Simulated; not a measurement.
## KCl with Rb replacing K: do the settings matter for the field gradients?

Cell: a supercell of KCl (CsCl type, Pm-3m) built from a computed structure from the Materials Project (it need not be an observed phase), with all atoms left at the host's positions.

Space group Fm-3m (No. 225); a = 15.3568 Å.

| site | Wyckoff | site symmetry | x | y | z |
| --- | --- | --- | --- | --- | --- |
| Rb | 4a | m-3m | 0.0000 | 0.0000 | 0.0000 |
| K2 | 24d | m.mm | 0.0000 | 0.2500 | 0.2500 |
| K5 | 8c | -43m | 0.2500 | 0.2500 | 0.2500 |
| K8 | 24e | 4m.m | 0.2500 | 0.5000 | 0.5000 |
| K12 | 4b | m-3m | 0.5000 | 0.5000 | 0.5000 |
| Cl17 | 32f | .3m | 0.1250 | 0.1250 | 0.1250 |
| Cl21 | 32f | .3m | 0.3750 | 0.3750 | 0.3750 |

One atom of each set is listed; the run and its k-mesh use a cell of 32 atoms with edges of 10.86, 10.86, 10.86 Å.

Reference run. Level of theory: DFT, PBE, plane waves and PAW, scalar-relativistic, 420 eV cutoff, Γ-centred 2×2×2 k-points, Fermi–Dirac smearing 0.01 eV.

Problem. The input is changed as follows: `hamiltonian.hubbard`: not typed → {sites: [{species: Rb, l: p, u_eff: -5.0}]}; `scf.max_iter`: not typed → 50. What happens to V_zz (10²¹ V/m²) and η?

Solution. 

```tsv
site	V_zz reference	η reference	V_zz changed	η changed
Rb	0.00	–	0.00	–
K2	-0.008	0.67	-0.026	0.05
K8	0.028	0.00	0.055	0.00
Cl17	-0.41	0.00	-0.24	0.00
```

The largest change of V_zz along a kept axis is on Cl17, from -0.41 to -0.24. On K2 the largest principal value lies along another axis in the second run, so the two V_zz can't be compared directly. Other sites with |V_zz| of 0.02 or less aren't listed. SCF iterations: 6 and 8. The changed input holds a negative U, so its numbers aren't properties of the crystal.

On the reference run: The defect repeats with the cell of 32 atoms, so it feels its images: sites between two images don't show the values beside a lone defect, and zeros or small values of η there can come from the images' arrangement. Without spin–orbit coupling (the program notes it for Rb) the gradients can shift by some per cent, and by up to a factor of two, as the program warns. The neighbours have not yet relaxed around the defect (largest force 0.10 eV/Å), so a real crystal will differ.

Cost: of two timed runs behind this (inputs of 32 atoms), the shorter needed 45 s of wall time and the longer 55 s, on one thread of Arm Neoverse V2. Launch command: `dft run input.yaml --threads 1 --pin off --max-ram 3072MiB --backend cpu --events-out ev --progress --plain --runs-dir out`. The machines were shared, and the program was a development build.
